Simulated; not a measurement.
## Rock salt type: a series of compounds of groups 3 and 15

Computed with an electronic-structure code, DFT PBE, scalar-relativistic, plane waves, PAW, and for the lanthanide a 4f-in-core norm-conserving potential. The cells use cutoffs of 660 to 690 eV and Γ-centred k meshes spaced about 0.3 Å⁻¹ or finer (0.25 for metals, 2π included). No spin polarisation.

Formation energies are uncorrected and refer to the elements' standard structures at the same level. The references include black phosphorus.

All take the rock salt type, Fm-3m (No. 225), relaxed alike; it needn't be the stable form of each. The radius is the covalent radius averaged over the atoms; ΔX is the difference between the highest and lowest Pauling electronegativity.

```tsv
compound	source	radius (Å)	ΔX	a (Å)	V (Å³/atom)	shortest distance (Å)	gap on mesh (eV)	ΔE_f (eV/atom)	over the lowest form computed (meV/atom)	forms computed
TmP	Materials Project	1.485	0.94	5.575	21.66	2.79	0	-1.62	0	-
HoP	COD	1.495	0.96	5.629	22.30	2.81	0	-1.63	0	-
HoAs	COD	1.555	0.95	5.787	24.23	2.89	0	-1.55	0	-
TbSb	COD	1.665	0.95	?	?	?	?	?	?	?
PrSb	COD	1.710	0.92	6.435	33.31	3.22	0	-1.20	0	-
```

Task: Fit the lattice constant a against the radius and estimate it for TbSb.

Result: Over the 4 rows the mean radius is 1.56125 Å and the mean lattice constant a is 5.8565 Å. The sums of products of deviations are S_xx = 0.03237 and S_xy = 0.123, so the slope is 0.123/0.03237 = 3.8 (r = 1.00, rms misfit 0.027 Å). At 1.665 Å the line gives 5.8565 + (3.8) × (1.665 − 1.56125) = 6.251 Å. The computed value is 6.214 Å, so the line is off by +0.037 Å, less than the largest miss among the fitted rows (0.046 Å). Series like this were kept mostly where the rows, the open one included, follow a line; many others don't.

The computed row in full:

```tsv
compound	source	radius (Å)	ΔX	a (Å)	V (Å³/atom)	shortest distance (Å)	gap on mesh (eV)	ΔE_f (eV/atom)	over the lowest form computed (meV/atom)	forms computed
TbSb	COD	1.665	0.95	6.214	30.00	3.11	0	-1.16	0	-
```

These runs have no spin–orbit coupling, which can matter for Sb. The reference forms of As and P are held partly by dispersion forces, which this level lacks. Cells held in a type by symmetry can be saddle points. Some types were kept out of the candidates beforehand, so the set may lack a known form.

The lanthanide is trivalent by construction, without f bands, f moments or other valences. The reference runs of the other elements, and any phases without the lanthanide, used 420 eV, which shifts energies against them by under 10 meV/atom. The lanthanide's reference is the lowest of its hcp, dhcp and fcc cells.
